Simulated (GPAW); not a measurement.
FePbO3:

```
Pb Fe O
1.0
     3.94754    0.00000    0.00000
     0.00000    3.94754    0.00000
     0.00000    0.00000    3.94754
Pb Fe O
1 1 3
Direct
  0.00000 0.00000 0.00000
  0.50000 0.50000 0.50000
  0.00000 0.50000 0.50000
  0.50000 0.00000 0.50000
  0.50000 0.50000 0.00000
```

Measurements of this composition are mostly on another form, of space group No. 63.

Base run:

* Program: GPAW 26.7.0
* Functional: PBEsol
* Potentials or basis: PAW data sets generated in the run's folder for this functional
* Cutoff: 800 eV
* Basis: pw
* k mesh: 6 × 6 × 6
* Occupations: fermi-dirac, width 0.05 eV
* Spin: collinear spin, ferromagnetic start
* Starting moments: [0.0, 3.0, 0.0, 0.0, 0.0] μB
* Hubbard terms: Fe d U = 6 eV

Its results: pressure -4.4 GPa; net moment 4.38 μB per cell; site moments Pb -0.01; Fe +4.13; O +0.04 μB.

Problem. After a change of settings the same cell gave: pressure -6.7 GPa; net moment 4.27 μB per cell; site moments Pb +0.00; Fe +3.88; O +0.07 μB. Which change was it?
A. hubbard terms from Fe d U = 6 eV to none
B. hubbard terms from Fe d U = 6 eV to Fe d U = 3 eV
C. hubbard terms from Fe d U = 6 eV to Fe d U = 4 eV

Solution. C.

Caveats: a cell with one magnetic atom can't hold antiferromagnetic order, which such compounds often take.

Wall-clock times with 5 atoms in the input: PBEsol+U band structure (5 runs), 7.5 to 7.8 min each; PBEsol band structure, 7.9 min. They ran on one thread of Arm Neoverse V1. Each time covers all that its run computed. The hosts were shared with other jobs, which can slow a run.
